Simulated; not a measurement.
The system is BAsO4.

```
As O B
1.0
    -2.22900    2.22900    3.39800
     2.22900   -2.22900    3.39800
     2.22900    2.22900   -3.39800
As O B
1 4 1
Direct
  0.00000 0.00000 0.00000
  0.02000 0.60000 0.90000
  0.88000 0.98000 0.58000
  0.70000 0.12000 0.10000
  0.40000 0.30000 0.42000
  0.75000 0.25000 0.50000
```

Base run:

| Item | Value |
| --- | --- |
| Program | unnamed code |
| Functional | PBEsol |
| Dispersion | D4 |
| Potentials or basis | built-in PAW |
| Cutoff | 420 eV (not typed: the program's choice for these potentials) |
| k mesh | 8 × 8 × 8 |
| Occupations | gaussian, width 0.05 eV |
| Spin | no spin polarisation |

Its results: band gap on the k mesh 5.14 eV, indirect (least direct gap 5.58 eV); pressure 4.6 GPa; largest force 1.729 eV/Å.

Problem. The run is repeated on the same cell with these changes: functional from PBEsol to LDA; dispersion from D4 to none. What comes out?

Solution. Band gap on the k mesh 5.04 eV, indirect (least direct gap 5.49 eV); pressure 0.6 GPa; largest force 1.640 eV/Å.

Several settings changed at once, so the effect can't be laid on one alone.

Caveats: the PAW data sets come from PBE, with cores solved anew for the run's functional, which leaves a small shift of forces and pressure; forces of over 1 eV/Å show positions far from the minimum, so gaps and moduli don't describe the material at rest.

A k mesh can miss the band edges.

Wall time of the runs with 6 atoms in the input: PBEsol+D4 single point, 10 s; LDA single point, 10 s. They ran on 2 threads of Intel Xeon Platinum 8175M (Skylake/Cascade Lake). Launch command: `dft run input.yaml --threads 2 --pin off --max-ram 5632MiB --backend cpu --events-out ev --progress --plain --runs-dir out`. This isn't a like-for-like benchmark. The hosts were shared, and the program was a development build.
